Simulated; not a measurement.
# KCrO2: one geometry, two states

Aim: solve KCrO2 (a crystal from a database, its volume scaled a little) from each of its saved states, at one geometry and mesh, and see which is lowest and how they differ.

Program: an electronic-structure code. Level of theory: DFT, PBE, with U_eff = 5.72 eV on Cr d, plane waves, PAW. These are calculated values, not measurements.

**1. Geometry**

It takes space group R-3m (No. 166, trigonal). Conventional cell: a = 3.013 Å, b = 3.013 Å, c = 17.710 Å, α = 90.00°, β = 90.00°, γ = 120.00°. Around K (site symmetry -3m) lie 6 O at 2.60 Å. Around O (site symmetry 3m) lie 3 Cr at 2.02 Å and 3 K at 2.60 Å. Around Cr (site symmetry -3m) lie 6 O at 2.02 Å.

Its coordinates follow in the input file.

The states: A, Cr7 up, Cr8 down (collinear spin); B, Cr7 up, Cr8 up (collinear spin). Each run reads its own saved solution as saved_state.

**2. Run from state A**

Input file input.yaml:

```yaml
crystal:
  lattice:
    - [3.01324239, 1.73970345, 11.80668313]
    - [-1.50662119, 0.86985172, 5.90334156]
    - [0.0, -1.73970345, 5.90334156]
  atoms:
    - { symbol: K, position: [0.0, 0.0, 0.0], spin: 0.0 }
    - { symbol: K, position: [0.5, 0.0, 0.0], spin: 0.0 }
    - { symbol: O, position: [0.11205, 0.2241, 0.2241], spin: 0.0 }
    - { symbol: O, position: [0.61205, 0.2241, 0.2241], spin: 0.0 }
    - { symbol: O, position: [0.38795, 0.7759, 0.7759], spin: 0.0 }
    - { symbol: O, position: [0.88795, 0.7759, 0.7759], spin: 0.0 }
    - { symbol: Cr, position: [0.25, 0.5, 0.5], spin: 3.0 }
    - { symbol: Cr, position: [0.75, 0.5, 0.5], spin: -3.0 }
kpoints:
  mp_grid: { grid: [4, 7, 7], shift: [0, 0, 0] }
magnetization:
  spin_polarized: true
scf:
  occupations: { method: cold, width: 0.1291 }
  lower_state_search: "off"
  max_iter: 200
hamiltonian:
  pseudopotentials: { kind: paw }
  xc: pbe
  hubbard:
    projectors: all-electron-ortho-atomic
    sites: [{ species: Cr, l: d, u_eff: 5.72 }]
basis:
  ecutwfc: 420
  fft_grid_basis: typed
output:
  forces: true
  stress: true
  eigenvalues: true
  bader: true
  populations: true
  elf: true
  write_potential: true
  volumetric_format: npy
  dos:
    e_range: [-12, 8]
    de: 0.05
    projected: { site_lists: { Cr: [Cr], K: [K], O: [O] } }
checkpoint:
  read: saved_state
```

**4. State B: the run**

input.yaml, as its differences from that of step 2:

```diff
@@ -6,10 +6,10 @@
   atoms:
-    - { symbol: K, position: [0.0, 0.0, 0.0], spin: 0.0 }
-    - { symbol: K, position: [0.5, 0.0, 0.0], spin: 0.0 }
-    - { symbol: O, position: [0.11205, 0.2241, 0.2241], spin: 0.0 }
-    - { symbol: O, position: [0.61205, 0.2241, 0.2241], spin: 0.0 }
-    - { symbol: O, position: [0.38795, 0.7759, 0.7759], spin: 0.0 }
-    - { symbol: O, position: [0.88795, 0.7759, 0.7759], spin: 0.0 }
-    - { symbol: Cr, position: [0.25, 0.5, 0.5], spin: 3.0 }
-    - { symbol: Cr, position: [0.75, 0.5, 0.5], spin: -3.0 }
+    - { symbol: K, position: [0.0, 0.0, 0.0] }
+    - { symbol: K, position: [0.5, 0.0, 0.0] }
+    - { symbol: O, position: [0.11205, 0.2241, 0.2241] }
+    - { symbol: O, position: [0.61205, 0.2241, 0.2241] }
+    - { symbol: O, position: [0.38795, 0.7759, 0.7759] }
+    - { symbol: O, position: [0.88795, 0.7759, 0.7759] }
+    - { symbol: Cr, position: [0.25, 0.5, 0.5] }
+    - { symbol: Cr, position: [0.75, 0.5, 0.5] }
 kpoints:
```

(Steps that only read results are left out.)

What does the calculation give? Wanted: for each run, free energy; largest site moment; size of the net moment; gap; pressure; largest force.

**Answer**, as computed:

```csv
state,free energy (meV/atom),largest site moment (μB),size of the net moment (μB/cell),gap (eV),pressure (GPa),largest force (eV/Å),SCF cycles
A,2.5,2.51,0.00,3.87,12.3,0.52,8
B,0.0,2.54,6.00,3.52,12.6,0.44,9
```

**Reading.** State B lies lowest, 2.5 meV per atom under state A. Every run converged, so convergence alone does not show that a state is the lowest.

Time and hardware: of two timed runs behind this (inputs of 8 atoms), the shorter took 1.8 min of wall time and the longer 2 min, on one thread (processor not recorded). The program was a development build.
